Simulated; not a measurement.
BP (F-43m), a vibration from a frozen displacement

All numbers below come from an electronic-structure code, DFT PBE, scalar-relativistic, plane waves, PAW. The runs took a 420 eV cutoff, a Γ-centred 6×6×6 mesh and Gaussian smearing (0.05 eV). No spin polarisation. Energies are free energies at this smearing, counted from the undisturbed cell; pressure is positive in compression.

The starting cell (relaxed at this level):

```
B P
1.0
     4.54830    0.00000    0.00000
     0.00000   -4.54830    0.00000
     0.00000    0.00000   -4.54830
B P
4 4
Direct
  0.00000 0.00000 0.00000
  0.50000 0.50000 0.00000
  0.50000 0.00000 0.50000
  0.00000 0.50000 0.50000
  0.75000 0.75000 0.75000
  0.25000 0.25000 0.75000
  0.25000 0.75000 0.25000
  0.75000 0.25000 0.25000
```

Atom 5 (P) is moved by x along the Cartesian unit vector (-0.707, 0.707, 0.000); the cell and all other atoms stay fixed. The cell's volume is 94.09 Å³; the moved atoms weigh 30.974 u together and the others 136.161 u. Some rows repeat others by symmetry and weren't run.

| x (Å) | ΔE (meV/cell) | total force on the moved atoms along the move (eV/Å) | pressure (GPa) |
| --- | --- | --- | --- |
| -0.2000 | 448.90 | 4.5266 | 1.0289 |
| -0.1750 | 343.01 | 3.9458 | 0.7885 |
| -0.1500 | 251.56 | 3.3708 | 0.5812 |
| -0.1250 | 174.43 | 2.8007 | 0.4066 |
| -0.1000 | 111.49 | 2.2349 | 0.2644 |
| -0.0750 | 62.65 | 1.6729 | 0.1541 |
| -0.0500 | 27.83 | 1.1137 | 0.0756 |
| -0.0250 | 6.95 | 0.5564 | 0.0285 |
| 0.0000 | 0.00 | 0.0000 | 0.0129 |
| 0.0250 | 6.95 | -0.5564 | 0.0285 |
| 0.0500 | 27.83 | -1.1137 | 0.0756 |
| 0.0750 | 62.65 | -1.6729 | 0.1541 |
| 0.1000 | 111.49 | -2.2349 | 0.2644 |
| 0.1250 | 174.43 | -2.8007 | 0.4066 |
| 0.1500 | 251.56 | -3.3708 | 0.5812 |
| 0.1750 | 343.01 | -3.9458 | 0.7885 |
| 0.2000 | 448.90 | -4.5266 | 1.0289 |

What frequency belongs to this motion?

The force constant is k = −dF/dx = 22.254 eV/Å², from the parabola through x = -0.0250, 0 and 0.0250. In every cell the moved atoms swing against the rest, so the mass is μ = m₁m₂/(m₁ + m₂) = 25.234 u, and ν̃ = 521.5 cm⁻¹ × √(|k|/μ) = 490 cm⁻¹. The pattern needn't be a normal mode: ν̃² is then a weighted mean of the squared nonzero frequencies at the zone centre of this cell, taken without macroscopic field, so it lies between the lowest and the highest of them.

How far does the harmonic law reach?

At x = -0.200 Å, kx²/2 = 445.08 meV against the computed 448.90 meV (+0.9 %): the well is still close to harmonic there.

The pressure changes with x². What does that say about the frequency under compression?

With E = k(V)x²/2, k ∝ V^(−2γ) and x scaling with the cell as V^(1/3), P − P0 = −∂E/∂V = (2γ − 2/3) ΔE/V. At x = 0.0500 Å, V(P − P0) = 94.09 × 0.06269 / 160.2 eV = 36.81 meV and ΔE = 27.83 meV, so γ = 1/3 + V(P − P0)/(2ΔE) = 0.99. This is the Grüneisen parameter of the motion under uniform scaling of the cell: shrinking the cell evenly by 1 % in volume raises the frequency by about 0.99 %.

Cost: 9 runs of about 2 core-minutes in all, on Arm Neoverse V2 (shared hosts).